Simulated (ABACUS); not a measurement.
# MgO2 (Pa-3) in ABACUS: equation of state, part 2 of 2

ABACUS 3.10.1.

### Step 6. Equation of state, PBE, 9.57 Å³/atom (volume scaled by 1.02)

Contents of INPUT:

```
INPUT_PARAMETERS
suffix              MgO2
calculation         scf
basis_type          pw
pseudo_dir          ./
symmetry            1
dft_functional      pbe
ecutwfc             84
pseudo_rcut         10
nspin               1
nbands              53
ks_solver           dav
smearing_method     fd
smearing_sigma      0.00367493
scf_thr             1e-08
scf_nmax            100
mixing_type         broyden
mixing_beta         0.7
cal_force           1
cal_stress          1
kpar                4
```

Contents of STRU:

```
ATOMIC_SPECIES
Mg 24.3050 Mg.upf
O 15.9990 O.upf

LATTICE_CONSTANT
1.8897261246

LATTICE_VECTORS
4.8605909680 0.0000000000 0.0000000000
0.0000000000 4.8605909680 0.0000000000
0.0000000000 0.0000000000 4.8605909680

ATOMIC_POSITIONS
Direct

Mg
0.0
4
0.0000000000 0.0000000000 0.0000000000 1 1 1
0.5000000000 0.0000000000 0.5000000000 1 1 1
0.5000000000 0.5000000000 0.0000000000 1 1 1
0.0000000000 0.5000000000 0.5000000000 1 1 1

O
0.0
8
0.5894244400 0.9105755600 0.0894244400 1 1 1
0.9105755600 0.0894244400 0.5894244400 1 1 1
0.0894244400 0.5894244400 0.9105755600 1 1 1
0.4105755600 0.4105755600 0.4105755600 1 1 1
0.5894244400 0.5894244400 0.5894244400 1 1 1
0.9105755600 0.4105755600 0.0894244400 1 1 1
0.0894244400 0.9105755600 0.4105755600 1 1 1
0.4105755600 0.0894244400 0.9105755600 1 1 1
```

Contents of KPT:

```
K_POINTS
0
Gamma
6 6 6 0 0 0
```

Potentials or basis: PseudoDojo NC SR 0.4.1 PBE standard, plane waves.

The run is started by

```
$ OMP_NUM_THREADS=1 mpirun -np 4 abacus > log
```

running log:

```text
ABACUS v3.10.1

               Atomic-orbital Based Ab-initio Computation at UStc

 ------------------------------------------------------------------------------------

 READING GENERAL INFORMATION
                           global_out_dir = OUT.MgO2/
                           global_in_card = INPUT
                               pseudo_dir = ./
                              orbital_dir =
                                    DSIZE = 4
                                    GSIZE = 1
[... 5 lines left out ...]

 READING ATOM TYPE 1
                               atom label = Mg
                      L=0, number of zeta = 1
                      L=1, number of zeta = 1
                      L=2, number of zeta = 1
             number of atom for this type = 4

 READING ATOM TYPE 2
                               atom label = O
                      L=0, number of zeta = 1
                      L=1, number of zeta = 1
                      L=2, number of zeta = 1
             number of atom for this type = 8

                        TOTAL ATOM NUMBER = 12
DIRECT COORDINATES
    atom                   x                   y                   z     mag                  vx                  vy                  vz
taud_Mg1            0.0000000000        0.0000000000        0.0000000000  0.0000        0.0000000000        0.0000000000        0.0000000000
taud_Mg2            0.5000000000        0.0000000000        0.5000000000  0.0000        0.0000000000        0.0000000000        0.0000000000
taud_Mg3            0.5000000000        0.5000000000        0.0000000000  0.0000        0.0000000000        0.0000000000        0.0000000000
taud_Mg4            0.0000000000        0.5000000000        0.5000000000  0.0000        0.0000000000        0.0000000000        0.0000000000
taud_O1            0.5894244400        0.9105755600        0.0894244400  0.0000        0.0000000000        0.0000000000        0.0000000000
taud_O2            0.9105755600        0.0894244400        0.5894244400  0.0000        0.0000000000        0.0000000000        0.0000000000
taud_O3            0.0894244400        0.5894244400        0.9105755600  0.0000        0.0000000000        0.0000000000        0.0000000000
taud_O4            0.4105755600        0.4105755600        0.4105755600  0.0000        0.0000000000        0.0000000000        0.0000000000
taud_O5            0.5894244400        0.5894244400        0.5894244400  0.0000        0.0000000000        0.0000000000        0.0000000000
[... 324 lines left out ...]
 Density error is 5.3175289093e-10
                          Error Threshold = 1.48094645702e-11
----------------------------------------------------------
     Energy           Rydberg                 eV
----------------------------------------------------------
 E_KohnSham     -739.9643525189      -10067.7315111373
 E_KS(sigma->0) -739.9643525189      -10067.7315111373
 E_Harris       -739.9644558239      -10067.7329166739
 E_band         -98.3741375808       -1338.4488069348
 E_one_elec     -355.2840748745      -4833.8878269518
 E_Hartree      207.2423435624       2819.6767393229
 E_xc           -130.6458115352      -1777.5274567133
 E_Ewald        -461.2768096716      -6275.9929667951
 E_entropy(-TS) -0.0000000000        -0.0000000000
 E_descf        0.0000000000         0.0000000000
 E_exx          0.0000000000         0.0000000000
 E_Fermi        0.6024925029         8.1973310418
----------------------------------------------------------

 charge density convergence is achieved
 final etot is -10067.731511 eV
 EFERMI = 8.1973310418 eV

 STATE ENERGY(eV) AND OCCUPATIONS    NSPIN == 1
 1/6 kpoint (Cartesian) = 0.0000 0.0000 0.0000 (10059 pws)
       1       -66.0443     0.00925926
       2       -66.0427     0.00925926
       3       -66.0427     0.00925926
       4       -66.0427     0.00925926
       5       -32.8413     0.00925926
       6       -32.8413     0.00925926
[... 320 lines left out ...]
      52        17.6132    1.82257e-83
      53        18.1464    4.25965e-88

------------------------------------------------------------------------------------------
 TOTAL-FORCE (eV/Angstrom)
------------------------------------------------------------------------------------------
                       Mg1         0.0000000000         0.0000000000         0.0000000000
                       Mg2         0.0000000000         0.0000000000         0.0000000000
                       Mg3         0.0000000000         0.0000000000         0.0000000000
                       Mg4         0.0000000000         0.0000000000         0.0000000000
                        O1        -0.1256909687         0.1256909687        -0.1256909687
                        O2         0.1256909687        -0.1256909687        -0.1256909687
                        O3        -0.1256909687        -0.1256909687         0.1256909687
                        O4         0.1256909687         0.1256909687         0.1256909687
                        O5        -0.1256909687        -0.1256909687        -0.1256909687
                        O6         0.1256909687         0.1256909687        -0.1256909687
                        O7        -0.1256909687         0.1256909687         0.1256909687
                        O8         0.1256909687        -0.1256909687         0.1256909687
------------------------------------------------------------------------------------------

----------------------------------------------------------------
 TOTAL-STRESS (KBAR)
----------------------------------------------------------------
        23.4086382282         0.0000000000         0.0000000000
         0.0000000000        23.4086382282        -0.0000000000
         0.0000000000        -0.0000000000        23.4086382282
----------------------------------------------------------------
 TOTAL-PRESSURE: 23.408638 KBAR

 --------------------------------------------
 !FINAL_ETOT_IS -10067.7315111372863612 eV
 --------------------------------------------
```

stdout:

```text
ABACUS v3.10.1

               Atomic-orbital Based Ab-initio Computation at UStc

%%%%%%%%%%%%%%%%%%%%%%%%%%%%%%%%%%%%%%%%%%%%%%%%%%%%%%%%%%%%%%%%%%%%%%%%%%%%%%%%%%%%%%%%%%%%%%%%%%%%%%%%%
 Warning: the number of valence electrons in pseudopotential > 2 for Mg: [Ne] 3s2
[... 34 lines left out ...]
 TOTAL-STRESS (KBAR)
----------------------------------------------------------------
        23.4086382282         0.0000000000         0.0000000000
         0.0000000000        23.4086382282        -0.0000000000
         0.0000000000        -0.0000000000        23.4086382282
----------------------------------------------------------------
 TOTAL-PRESSURE: 23.408638 KBAR
```

What came out:

```
Free energy            : -10067.7315 eV
Pressure               : 2.3 GPa
Largest force          : 0.218 eV/Å
Band gap on the k mesh : 3.81 eV, indirect (least direct gap 3.92 eV)
```

### Step 7. Equation of state, PBE, 9.76 Å³/atom (volume scaled by 1.04)

INPUT is that of step 6.

Edit STRU of step 6 so:

```diff
@@ -8,5 +8,5 @@
 LATTICE_VECTORS
-4.8605909680 0.0000000000 0.0000000000
-0.0000000000 4.8605909680 0.0000000000
-0.0000000000 0.0000000000 4.8605909680
+4.8921541314 0.0000000000 0.0000000000
+0.0000000000 4.8921541314 0.0000000000
+0.0000000000 0.0000000000 4.8921541314
```

KPT is that of step 6.

The run is started by

```
$ OMP_NUM_THREADS=1 mpirun -np 4 abacus > log
```

The run converged. Its results:

```yaml
Free_energy: -10067.7458 eV
Pressure: -0.4 GPa
Largest_force: 0.329 eV/Å
Band_gap_on_the_k_mesh: 3.70 eV, indirect (least direct gap 3.81 eV)
```

### Step 8. Equation of state, PBE, 9.94 Å³/atom (volume scaled by 1.06)

INPUT is that of step 7.

Edit STRU of step 7 so:

```diff
@@ -8,5 +8,5 @@
 LATTICE_VECTORS
-4.8921541314 0.0000000000 0.0000000000
-0.0000000000 4.8921541314 0.0000000000
-0.0000000000 0.0000000000 4.8921541314
+4.9233151889 0.0000000000 0.0000000000
+0.0000000000 4.9233151889 0.0000000000
+0.0000000000 0.0000000000 4.9233151889
```

KPT is that of step 7.

The run is started by

```
$ OMP_NUM_THREADS=1 mpirun -np 4 abacus > log
```

It converged, with:

| Property | Result |
| --- | --- |
| Free energy | -10067.7220 eV |
| Pressure | -2.9 GPa |
| Largest force | 0.437 eV/Å |
| Band gap on the k mesh | 3.60 eV, indirect (least direct gap 3.70 eV) |

### Step 9. Equation of state, PBE

Potentials or basis: PseudoDojo NC SR 0.4.1 PBE standard, plane waves.

No new run: the results of the series are fitted here.

Results:

- Equilibrium volume: 9.73 Å³/atom
- Bulk modulus at fixed shape and positions: 139 GPa
- Pressure derivative of the bulk modulus: 3.9

Energy against volume, from the lowest point:
```
volume (Å³/atom)  energy (meV/atom)
           8.819              43.56
           9.007              26.53
           9.194              14.08
           9.382               5.77
           9.569               1.19
           9.757               0.00
           9.945               1.98
```

Caveat: the cell was scaled at fixed shape and fractional positions, which overstates the stiffness of a crystal with free parameters, most of all of layers and chains.
